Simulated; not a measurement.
# Sn2Ir: the effect of functional

Sn2Ir:

```
Ir Sn
1.0
     0.00000    3.18999    3.18999
     3.18999    0.00000    3.18999
     3.18999    3.18999    0.00000
Ir Sn
1 2
Direct
  0.00000 0.00000 0.00000
  0.75000 0.75000 0.75000
  0.25000 0.25000 0.25000
```

The cell isn't the ideal one: volume scaled by 1.02.

Alike in all runs:

* Program: an electronic-structure code
* Task: single point
* Potentials or basis: built-in PAW
* k mesh: 7 × 7 × 7
* Occupations: fermi-dirac, width 0.05 eV
* Spin: no spin polarisation

Q: One run gave: pressure -4.6 GPa. Which functional did it use?
A. PBEsol
B. LDA
C. r2SCAN

A: B.

```csv
functional,cutoff,pressure (GPa)
LDA,420 eV (not typed: the program's choice for these potentials),-4.6
PBEsol,420 eV (not typed: the program's choice for these potentials),-2.2
r2SCAN,500 eV (not typed: the program's choice for these potentials),-1.1
```

Caveats: the PAW data sets come from PBE, with cores solved anew for the run's functional, which leaves a small shift of forces and pressure.

Runs at the PBE level aren't shown here.

Wall time of the runs with 3 atoms in the input: LDA single point, 0.5 s; PBEsol single point, 0.52 s; r2SCAN single point, 1.4 s. They ran on 2 threads of AMD EPYC 9R45 (Zen 5). Each time covers all that its run computed. The hosts were shared, so the times are rough. The program was a development build.
